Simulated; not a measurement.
# I: relaxation of cell and atoms with PBEsol

Crystal: I.

```xyz
1
Lattice="2.5383 -3.7066 0.0000 2.5383 3.7066 0.0000 -1.6209 0.0000 2.3811" Properties=species:S:1:pos:R:3 pbc="T T T"
I     1.7279    0.0000    1.1905
```

| Property | Result |
| --- | --- |
| Program | unnamed code |
| Task | relaxation of cell and atoms |
| Functional | PBEsol |
| Potentials or basis | built-in PAW |
| Cutoff | 420 eV (not typed: the program's choice for these potentials) |
| k mesh | 7 × 7 × 11 |
| Occupations | fermi-dirac, width 0.05 eV |
| Spin | no spin polarisation |
| Target pressure | 30 GPa |
| Target pressure (GPa) | 30 |

```
Relaxed volume                                         : 22.71 Å³/atom
Relaxed cell                                           : a = 3.327 Å, b = 3.327 Å, c = 2.969 Å, α = 116.50°, β = 116.50°, γ = 101.86°
Space group after relaxing (to 0.05 Å)                 : I4/mmm (No. 139)
Energy change on relaxing (the enthalpy is what falls) : +750.0 meV/atom
Ionic steps                                            : 18
Pressure after relaxing                                : 30.0 GPa
Band gap on the k mesh                                 : none (metal or under the smearing width)
```

Step by step:
```tsv
step	energy change (eV)	largest force (eV/Å)	volume (Å³)
1	0.0000	0.0000	44.81
2	0.0409	0.0000	38.90
3	0.1507	0.0000	34.14
4	0.2563	0.0000	30.40
5	0.3769	0.0000	27.24
6	0.5898	0.0000	24.47
7	0.8648	0.0000	22.40
8	0.8686	0.0000	22.15
9	0.7653	0.0000	22.67
10	0.7539	0.0000	22.71
11	0.7428	0.0000	22.75
12	0.7432	0.0000	22.74
13	0.7452	0.0000	22.73
14	0.7487	0.0000	22.71
15	0.7468	0.0000	22.72
16	0.7480	0.0000	22.72
17	0.7500	0.0000	22.71
18	0.7500	0.0000	22.71
```

Final structure:
```
I
1.0
     2.06096   -2.58309   -0.38701
     2.06096    2.58309   -0.38701
    -1.67908    0.00000    2.44835
I
1
Direct
  0.50000 0.50000 0.50000
```

Levels at points of the mesh, in eV from the Fermi level:
```
           k point  band 7  band 8  band 9  band 10  band 11  band 12
(0.00, 0.00, 0.00)    1.54    2.40    2.46     8.61     9.74    10.67
```

Wall time 43 s on 2 threads of Arm Neoverse V2, with other jobs on the host, peak memory 0.38 GiB.

Caveat: the volume moved by over 15 %; the plane-wave basis is chosen anew once the cell has moved, so the energies of steps on either side of that aren't comparable; an odd number of electrons without spin polarisation forces a metal; a magnetic or distorted state may lie lower; the PAW data sets come from PBE, with cores solved anew for the run's functional, which leaves a small shift of forces and pressure. Spin-orbit coupling is left out, which matters for the levels of I.
